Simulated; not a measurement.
A crystal relaxed with r2SCAN has space group Fm-3m (No. 225) and a = 8.037 Å.

```csv
atom,site,x,y,z
Xx,8c,0.2500,0.7500,0.7500
Si,4a,0.0000,0.0000,0.0000
F,24e,0.2110,0.0000,0.0000
```

r2SCAN gives a direct gap of 8.60 eV at Γ. HSE06 gives a direct gap of 9.92 eV at Γ. The PBE0 gap is direct at Γ: 10.70 eV. Meshes: r2SCAN 6×6×6, HSE06 4×4×4, PBE0 4×4×4. r2SCAN's ε∞ is 1.9 in all directions.

Task: Which element is Xx?
A. Na
B. K
C. H
D. Li

Result: B. Xx is K: K2SiF6 (from a published structure). K is surrounded by 12 F at 2.86 Å; Si is surrounded by 6 F at 1.70 Å; F is surrounded by 1 Si at 1.70 Å and 4 K at 2.86 Å.

No spin polarisation; the structure comes from an open crystallographic database, the properties from the calculation.

The meshes of the hybrids are coarse, so their gaps aren't converged to the digits shown.

Run times: 7 timed runs behind this (inputs of 9 atoms) needed 6.3 to 81 s of wall time each (median 35 s), on 2 threads of AMD EPYC 7R13 (Zen 3), plus one NVIDIA H100 GPU for 2 of the runs. The hosts were shared, and the program was a development build.
